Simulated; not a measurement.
## FeBiO3 under strain: Electric field gradients

The cell is a refined structure from the COD, relaxed with PBE at fixed cell and then changed (z stretched by 1 %, ions relaxed).

```cif
data_structure
_symmetry_space_group_name_H-M 'P 1'
_symmetry_Int_Tables_number 1
_cell_length_a 5.5769
_cell_length_b 5.5770
_cell_length_c 5.6668
_cell_angle_alpha 119.470
_cell_angle_beta 90.001
_cell_angle_gamma 119.998
_cell_volume 125.62
loop_
_atom_site_label
_atom_site_type_symbol
_atom_site_fract_x
_atom_site_fract_y
_atom_site_fract_z
_atom_site_occupancy
Fe1 Fe 0.69017 0.81987 0.79211 1
Fe2 Fe 0.19020 0.81986 0.29211 1
Bi3 Bi 0.91401 0.26748 0.46355 1
Bi4 Bi 0.41397 0.26748 0.96355 1
O5 O 0.97659 0.79582 0.60331 1
O6 O 0.52547 0.94152 0.60325 1
O7 O 0.47656 0.94152 0.10325 1
O8 O 0.37972 0.34470 0.60326 1
O9 O 0.02548 0.34470 0.10326 1
O10 O 0.87973 0.79581 0.10330 1
```

Atom numbers follow the list; atoms alike are taken as one site, whose name carries the number of the first.

Computed with an electronic-structure code: DFT, PBE, plane waves and PAW, scalar-relativistic, collinear spin, 420 eV cutoff, Γ-centred 7×8×7 k-points, Fermi–Dirac smearing 0.02 eV. Start moments as typed (μB): 5 on each Fe, none on the rest. The program fits them to the shells of the files, so those used differ somewhat.

C_Q = eQV_zz/h, which is 24.18 MHz for Q = 1 b and V_zz = 10²¹ V/m²; η = (V_xx − V_yy)/V_zz.

²⁰⁹Bi: I = 9/2, Q = -516.0 mb; ¹⁷O: I = 5/2, Q = -25.58 mb. Q values from Pyykkö, Mol. Phys. 116, 1328 (2018).

```
site  atoms (order as listed)                                                    first shell  V_zz (10²¹ V/m²)     η  C_Q (MHz)
  Fe                     1, 2                                             6 O at 1.95–2.15 Å              2.60  0.00          –
  Bi                     3, 4                                             6 O at 2.31–2.47 Å            -18.09  0.00        226
   O        5, 6, 7, 8, 9, 10  2 Fe at 1.95–2.15 Å, 2 Bi at 2.31–2.47 Å; also 1 Bi at 3.26 Å             -3.04  0.36       1.88
```

Fe has no stable isotope with a ground-state quadrupole moment in the table, so no C_Q is given.

The moments were started parallel, and the run ended with some of them reversed. Spin–orbit coupling is left out, which by the program's warning shifts gradients at and beside heavy atoms such as Bi by some per cent, and by up to a factor of two. With these PAW files V_zz is typically within 2 to 3 % of all-electron values, but misses above 10 % occur on Fe. The magnetic order is the one that the run reached from its start moments, not necessarily the measured one.

Time and hardware: the run behind this (10 atoms in its input) needed 2.3 min (wall time) on 4 threads of AMD EPYC 9R45 (Zen 5), with a peak memory of 3.3 GiB. Launch command: `dft run input.yaml --threads 4 --pin off --max-ram 8192MiB --backend cpu --events-out ev --progress --plain --runs-dir out`. The host was shared, so the time is rough. The program was a development build.
